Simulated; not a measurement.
## Carriers in RbCl (Pm-3m)

```yaml
crystal:
  lattice:
    - [3.88639, 0.00000, 0.00000]
    - [0.00000, 3.88639, 0.00000]
    - [0.00000, 0.00000, 3.88639]
  atoms:
    - { symbol: Rb, position: [0.00000, 0.00000, 0.00000] }
    - { symbol: Cl, position: [0.50000, 0.50000, 0.50000] }
```

Conventional cell: a = 3.886 Å, b = 3.886 Å, c = 3.886 Å, α = 90.00°, β = 90.00°, γ = 90.00°. Around Rb (atom 1) lie 8 Cl at 3.37 Å. Cl (atom 2) is surrounded by 8 Rb at 3.37 Å.

Computed, not measured; unless marked otherwise by PBEsol, all-electron LAPW, scalar-relativistic. k mesh 6×6×6, fixed occupations, basis error target 1 meV/atom. The cell was relaxed by PAW under this functional, which moved its volume by +12 % from the database entry's.

Extrema are searched on a 10×10×10 mesh and refined by Newton steps; masses come from band slopes 0.005 Å⁻¹ away, 1/m* = (1/ħ²) d²E/dk², negative for holes (the finite step makes the lightest masses up to about 3 % heavy). k is in units of the reciprocal vectors.

(1) Where are the band edges, and is the gap direct?

(2) What are the electron masses at the edge?

(3) What are the hole masses at the edge?

(4) Along the Cartesian direction 001 the conduction slope is 0.1071 eV·Å one step out. What is it four steps out, and what does that say?

(5) What electronic dielectric constant and refractive index follow from the same bands (independent particles)?

(6) What gap does PAW give in the same cell?

(7) Cells strained by ±0.5 % (all lengths, zz alone, equal engineering shears γ in yz, zx, xy; ions relaxed) give deformation potentials. How do the edge levels move, in eV per unit strain against the centre of the top valence set?

## Answers

(1) The valence maximum lies at M (0.000, -0.500, -0.500) and the conduction minimum at Gamma (0.000, 0.000, 0.000), so the Kohn-Sham gap of 4.942 eV is indirect; the least direct gap on the mesh is 5.031 eV. A further valence extremum at Gamma (0.000, 0.000, 0.000) lies 0.089 eV from the edge (1 equivalent point).

(2) The principal masses are 0.356, 0.356, 0.356 mₑ. One valley has a density-of-states mass (m₁m₂m₃)^(1/3) = 0.356; the direction-averaged conductivity mass 3/Σ(1/mᵢ) is 0.356 mₑ.

(3) The principal masses are 0.59, 4.23, 4.23 mₑ. One valley has a density-of-states mass (m₁m₂m₃)^(1/3) = 2.19; 3 valleys give N^(2/3) times that, 4.56; the direction-averaged conductivity mass 3/Σ(1/mᵢ) is 1.38 mₑ.

(4) 0.4279 eV·Å, 3.994 times the first; a parabola would give 4, so the band is nearly parabolic here.

(5) ε∞ = (3.02, 3.02, 3.02), so n ≈ √ε∞ = 1.74 (mean over directions) well under the gap and the normal reflectivity is ((n − 1)/(n + 1))² = 0.073. Local fields, left out here, lower ε∞ by several per cent.

(6) 4.942 eV, 0 meV from the LAPW value.

(7) 

```csv
point,k,side,bands,level (eV),d/dlnV,d/dε_zz,d/dγ,split/ε_zz,split/γ
Gamma,0.00 0.00 0.00,valence,3,-0.089,-0.16,-1.56,0.00*,4.55,0.22
Gamma,0.00 0.00 0.00,conduction,1,4.942,-4.59,-5.98,0.00*,–,–
M,0.00 0.50 0.50,valence,1,0.000,0.00,0.00,0.00,–,–
M,0.00 0.50 0.50,conduction,1,6.086,-0.79,-3.00,0.00,–,–
M,0.50 0.50 0.00,valence,1,0.000,0.00,-4.19,0.00,–,–
M,0.50 0.50 0.00,conduction,1,6.086,-0.79,-0.56,0.00,–,–
R,-0.50 -0.50 -0.50,valence,3,-1.336,2.42,1.02,0.00,1.44,0.37
X,0.00 -0.50 0.00,valence,2,-0.224,0.47,-1.53,0.00*,5.86,3.19
X,0.00 -0.50 0.00,conduction,1,7.501,-0.55,-0.91,0.00*,–,–
X,0.00 0.00 -0.50,valence,2,-0.224,0.47,0.29,0.00*,0.00,3.19
X,0.00 0.00 -0.50,conduction,1,7.501,-0.55,-4.01,0.00*,–,–
```

Sets with another level within 0.15 eV are left out, since it mixes in under strain; the reference set stays in any case. Entries marked * vanish by symmetry to first order; what they show is the residue of the finite step. These cells use a basis error target of 0.5 meV/atom.

Limits of these numbers: no spin-orbit coupling on heavy atoms; semilocal gaps are low, and what follows the gap (onsets, screening, light masses) shifts with it; without spin-orbit coupling, bands that meet at the valence top are not the light and heavy holes of experiment; the frozen-core PAW files of the compared runs were fitted under PBE, their cores solved anew for this functional.

Time and hardware: 12 timed runs behind this (inputs of 2 atoms) took 1.4 to 20 s of wall time each (median 5.2 s), on one thread of Intel Xeon 6975P-C (Granite Rapids). Among them: PBEsol band structure, 20 s. Launch command: `dft run input.yaml --threads 1 --pin off --max-ram 3072MiB --backend cpu --events-out ev --progress --plain --runs-dir out`. The hosts were shared, and the program was a development build.
